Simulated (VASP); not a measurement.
The system is CsMgCl3.

```
Cs Cl Mg
1.0
     7.29291    0.00000    0.00000
    -3.64646    6.31585    0.00000
     0.00000    0.00000    6.18159
Cs Cl Mg
2 6 2
Direct
  0.66667 0.33333 0.25000
  0.33333 0.66667 0.75000
  0.15593 0.84407 0.25000
  0.68815 0.84407 0.25000
  0.31185 0.15593 0.75000
  0.15593 0.31185 0.25000
  0.84407 0.15593 0.75000
  0.84407 0.68815 0.75000
  0.00000 0.00000 0.50000
  0.00000 0.00000 0.00000
```

The cell comes from a database or a generator and needn't be the stable form of this composition.

```yaml
Program: VASP 6.6.1
Task: single point
Functional: PBE
Potentials_or_basis: VASP PAW PBE potentials, release 64 (Cs_sv, Cl, Mg)
Cutoff: 520 eV
k_mesh: 4 × 4 × 5
Occupations: fermi-dirac, width 0.05 eV
Spin: no spin polarisation
```

On this cell: pressure 0.9 GPa; largest force 0.021 eV/Å; band gap on the k mesh 5.29 eV, direct.

The same run follows on a disturbed copy (atoms moved at random, drawn with an rms of 0.05 Å):

```xyz
10
Lattice="7.2929 0.0000 0.0000 -3.6465 6.3158 0.0000 0.0000 0.0000 6.1816" Properties=species:S:1:pos:R:3 pbc="T T T"
Cs    3.6108    2.1043    1.4972
Cs    0.0322    4.2364    4.6628
Cl   -1.9217    5.3434    1.5304
Cl    1.9341    5.3273    1.5482
Cl    1.6875    0.9400    4.6407
Cl    0.0203    1.9359    1.5536
Cl    5.5821    1.0116    4.6509
Cl    3.6182    4.3359    4.6519
Mg   -0.0422   -0.0031    3.1250
Mg   -0.0540    0.0274    0.0232
```

Question: What does the disturbed cell give?

Answer: The energy moves by +2.9 meV/atom; pressure 1.0 GPa; largest force 0.343 eV/Å; band gap on the k mesh 5.27 eV, direct.

Forces on the atoms (eV/Å):
```
Cs   0.034  0.018  0.031
Cs  -0.081 -0.027 -0.016
Cl  -0.148 -0.038  0.076
Cl  -0.091 -0.026  0.065
Cl   0.036  0.102  0.007
Cl  -0.094  0.225  0.072
Cl  -0.121  0.036 -0.021
Cl  -0.032  0.026 -0.011
Mg   0.224 -0.115 -0.149
Mg   0.272 -0.202 -0.054
```

Stress tensor (GPa, compression positive):
```
0.95 0.07 0.04
0.07 1.10 0.01
0.04 0.01 1.03
```

Caveats: spin-orbit coupling is left out, which moves the levels of the heavy elements; an odd mesh through Γ misses points on the zone boundary, where band edges often lie.

Of two timed runs behind this (PBE single point; inputs of 10 atoms), the shorter took 2.9 min of wall time and the longer 8.7 min, on one MPI rank of Intel Xeon Platinum 8259CL (Skylake/Cascade Lake). Launch command: `mpirun -np 1 vasp_std > vasp.out`. The hosts were shared, so the times are rough.
